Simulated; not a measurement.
The system is MgAl2C2.

```
Al Mg C
1.0
     3.37700    0.00000    0.00000
    -1.68850    2.92457    0.00000
     0.00000    0.00000    5.81700
Al Mg C
2 1 2
Direct
  0.66667 0.33333 0.62270
  0.33333 0.66667 0.37730
  0.00000 0.00000 0.00000
  0.66667 0.33333 0.26540
  0.33333 0.66667 0.73460
```

| Item | Value |
| --- | --- |
| Program | unnamed code |
| Task | relaxation of cell and atoms |
| Functional | PBEsol |
| Dispersion | D4 |
| Potentials or basis | built-in PAW |
| Cutoff | 420 eV (not typed: the program's choice for these potentials) |
| k mesh | 7 × 7 × 4 |
| Occupations | fermi-dirac, width 0.05 eV |
| Spin | no spin polarisation |

At the start: volume 11.49 Å³/atom.

Q: How do energy, volume and symmetry change on relaxing?

A: It ends after 9 steps and the volume is 11.23 Å³/atom (-2.3 %); space group P-3m1 (No. 164, to 0.05 Å).

Step by step:
```csv
step,energy change (eV),largest force (eV/Å),volume (Å³)
1,0.0000,3.0463,57.45
2,-0.3667,1.1391,55.87
3,-0.4758,0.4055,55.61
4,-0.4988,0.0783,56.04
5,-0.4997,0.0185,56.17
6,-0.4998,0.0007,56.16
7,-0.4983,0.0011,56.16
8,-0.4983,0.0008,56.13
9,-0.4983,0.0009,56.13
```

Final structure:
```xyz
5
Lattice="3.3627 0.0000 0.0000 -1.6813 2.9122 0.0000 0.0000 0.0000 5.7322" Properties=species:S:1:pos:R:3 pbc="T T T"
Al    1.6813    0.9707    3.7279
Al    0.0000    1.9414    2.0043
Mg    0.0000    0.0000    0.0000
C     1.6813    0.9707    1.5369
C     0.0000    1.9414    4.1953
```

Caveat: the plane-wave basis is chosen anew once the cell has moved, so the energies of steps on either side of that aren't comparable; the PAW data sets come from PBE, with cores solved anew for the run's functional, which leaves a small shift of forces and pressure.

Time and hardware: the PBEsol+D4 cell relaxation behind this (5 atoms in its input) took 18 s (wall time) on 2 threads of Arm Neoverse N1, with a peak memory of 0.33 GiB. Launch command: `dft run input.yaml --threads 2 --pin off --max-ram 5632MiB --backend cpu --events-out ev --progress --plain --runs-dir out`. The host was shared with other jobs. The program was a development build.
